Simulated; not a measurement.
All numbers below come from an electronic-structure code, DFT PBE, scalar-relativistic, plane waves, PAW. Settings: cutoff 420 eV, Γ-centred meshes spaced at most about 0.3 Å⁻¹, and about 0.25 Å⁻¹ or finer for metals (2π included), Gaussian smearing. No spin polarisation.

All energies are static (0 K, no zero-point motion).

Question: Order these relaxed structures of LaHg by energy, lowest first, with the energy over the lowest of them.
A.

```xyz
2
Lattice="1.9799 1.1431 4.8106 -1.9799 1.1431 4.8106 0.0000 -2.2862 4.8106" Properties=species:S:1:pos:R:3 pbc="T T T"
La    0.0000    0.0000    0.0000
Hg    0.0000    0.0000    7.2158
```

B.

```xyz
2
Lattice="3.4929 0.0000 0.0000 -1.7464 3.0249 0.0000 0.0000 0.0000 6.5033" Properties=species:S:1:pos:R:3 pbc="T T T"
La    0.0000    0.0000    0.0000
Hg    0.0000    0.0000    3.2516
```

C.

```xyz
2
Lattice="0.0000 3.2586 3.2586 3.2586 0.0000 3.2586 3.2586 3.2586 0.0000" Properties=species:S:1:pos:R:3 pbc="T T T"
La    0.0000    0.0000    0.0000
Hg    3.2586    3.2586    3.2586
```

D.

```xyz
2
Lattice="3.9147 0.0000 0.0000 0.0000 3.9147 0.0000 0.0000 0.0000 3.9147" Properties=species:S:1:pos:R:3 pbc="T T T"
La    1.9573    1.9573    1.9573
Hg    0.0000    0.0000    0.0000
```

Answer: D (0 meV/atom), A (168 meV/atom), C (254 meV/atom), B (681 meV/atom). Forms: D caesium chloride type, Pm-3m; A CuPt (L1_1) type, R-3m; C rock salt type, Fm-3m; B P6/mmm. Counting all near atoms (those within 1.25 times the shortest distance at each site; a plus sign parts nearer from farther groups): D has La 8+6, Hg 8+6; A has La 6+6, Hg 6+6; C has La 6, Hg 6; B has La 8, Hg 8. Origin: A, B and C, invented; D, reached from a Materials Project cell.

Spin–orbit coupling, which can matter for Hg, is left out. Cells relaxed within their symmetry can be saddle points. Some structure types and database cells were kept out of the candidates from the start, so a known form may be missing.
